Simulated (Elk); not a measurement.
LiF: band gap against volume per atom

Results calculated with Elk 11.2.3 patched, not measured. All-electron APW+lo DFT of a crystal at fixed atoms; Kohn-Sham levels at symmetry points; band -1 is the highest filled and +1 the lowest empty one at that point, spin up along a +z start moment, with the sphere and l that carry most of the state.

Cell of the first row (space group Fm-3m, No. 225):
```
CELL_PARAMETERS angstrom
0.00000 1.97290 1.97290
1.97290 0.00000 1.97290
1.97290 1.97290 0.00000
ATOMIC_POSITIONS crystal
Li 0.00000 0.00000 0.00000
F 0.50000 0.50000 0.50000
```

Settings of every row: method all-electron APW+lo; functional PBE; relativity scalar; k mesh 10x10x10; filling fermi-dirac; smearing width 0.0136 eV; radius times cutoff 8; density cutoff 16 1/bohr; wave l max 10; potential l max 7; inner l max 3; radial mesh scale 2; empty states per atom 8; radial step 4; loop limit 120; point nuclei yes; added local orbitals none.

Atom:
| element | start moment (sign of the seed field) | sphere radius (Å) |
| --- | --- | --- |
| Li | 0 | 0.8731 |
| F | 0 | 0.9684 |

Limits: semilocal functionals tend to give too small a gap.

| row | volume per atom (Å³) | band gap (eV) | smallest direct gap on path (eV) |
| --- | --- | --- | --- |
| 1 | 7.679 | ? | ? |
| 2 | 7.842 | 9.439 | 9.44 |
| 3 | 8.006 | 9.249 | 9.25 |
| 4 | 8.087 | 9.157 | 9.158 |
| 5 | 8.169 | 9.068 | 9.069 |
| 6 | 8.251 | 8.98 | 8.981 |
| 7 | 8.333 | 8.895 | 8.896 |
| 8 | 8.496 | 8.73 | 8.731 |
| 9 | 8.659 | 8.571 | 8.572 |

Question: what band gap should row 1 give?

Worked fit of band gap. Take t = volume per atom − 8.2, in Å³. The shown rows have t = -0.358, -0.194, -0.113, -0.031, 0.051, 0.133, 0.296, 0.459. Least squares give band gap = 9.0347 − 1.0757 × t + 0.1458 × t² eV; a straight line predicts inner rows, each left out in turn, worse (root mean square 0.0074 against 0.0009 eV). The rows lie off it by 0.001, 0.000, -0.001, 0.000, 0.000, 0.001, 0.001, -0.001. The withheld row has t = -0.521, so the fit gives 9.0347 − 1.0757 × (-0.521) + 0.1458 × (-0.521)² = 9.635 eV.

The calculation gave 9.638 eV. The fit lies 0.003 eV (0.28 % of the column's range) below it; its largest miss of a shown row is 0.001 eV. This row lies beyond the range of the fit.

The other values of row 1: smallest direct gap on path 9.639 eV.

Run times: 9 timed runs behind this (inputs of 2 atoms) took 24 to 38 s of wall time each (median 26 s), on one thread of Arm Neoverse N1. Launch command: `OMP_NUM_THREADS=1 elk`. The hosts were shared with other jobs.
